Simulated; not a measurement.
Ionic part of the dielectric constant of SrC2, mode by mode

Computed with DFT r2SCAN, scalar-relativistic, plane waves, PAW. Cutoff 500 eV, 10×10×10 k-points (Γ-centred), fixed occupations. No spin polarisation. Phonons by linear response, acoustic sum rule imposed.

The structure is tetragonal, space group I4/mmm (No. 139). The conventional cell has a = 4.101 Å, b = 4.101 Å, c = 6.805 Å, α = 90.00°, β = 90.00°, γ = 90.00°. Around Sr (site symmetry 4/mmm) lie 10 C at 2.78 to 2.97 Å. C (site symmetry 4mm) is surrounded by 1 C at 1.25 Å.

The primitive cell has V = 57.23 Å³ and ε∞,zz = 3.816. Each polar mode adds Δε = (4.92064×10⁷/V)·S/ν² along z, with S its oscillator strength in e²/amu, ν in cm⁻¹ and V in Å³.

Problem. From these modes, find each Δε and ε0,zz.
```
ν (cm⁻¹) S_zz (e²/amu)
   239.9         0.2477
```

Solution.
| ν (cm⁻¹) | Δε |
| --- | --- |
| 239.9 | 3.70 |

The sum is 3.699, so ε0,zz = 7.51; the run's tensor has 7.51.

Problem. Where do the longitudinal modes lie for a wave vector along z?

Solution. At 337 cm⁻¹. The Lyddane–Sachs–Teller product Π(ν_LO/ν_TO)² = 1.97 matches ε0/ε∞ = 1.97.

Cost: 1 run of about 25 core-minutes, on Arm Neoverse N1 (shared hosts).